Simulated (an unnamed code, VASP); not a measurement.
Li2O in VASP and in the unnamed code

```
Li O
1.0
     0.00000    2.31303    2.31303
     2.31303    0.00000    2.31303
     2.31303    2.31303    0.00000
Li O
2 1
Direct
  0.25000 0.25000 0.25000
  0.75000 0.75000 0.75000
  0.00000 0.00000 0.00000
```

Alike in both runs: functional PBE; k mesh 8 × 8 × 8; occupations gaussian, width 0.02 eV; no spin polarisation.

The unnamed code relaxed the structure, and its values are those at the end. VASP's run is a single point on that final structure, the one shown.

```csv
,VASP,unnamed code
version,VASP 6.6.1,unnamed code
potentials or method,"VASP PAW PBE potentials, release 64 (Li_sv, O)","scalar-relativistic, plane waves, PAW"
plane-wave cutoff (eV),520,420
valence electrons in the cell,12,12
```

|  | VASP | unnamed code | unnamed code less VASP |
| --- | --- | --- | --- |
| gap on the k mesh at the Fermi level (eV) | 4.96 | 4.98 | +0.020 |
| least direct gap on the mesh (eV) | 5.25 | 5.24 | -0.010 |

 PBE gaps usually lie below the measured ones, often by a third to a half. A k mesh can miss the band edges.

Time and hardware:

- unnamed code: 1.8 s of wall time on 4 threads of an Arm Neoverse V1, started by `dft run input.yaml --threads 4 --pin off --max-ram 10240MiB --backend cpu --events-out ev --progress --plain --runs-dir out`.

Each run was timed once on a host shared with other jobs, which can slow it. The unnamed code's time covers its whole relaxation, of 6 steps. The unnamed code was a development build. These times show the scale of the cost.
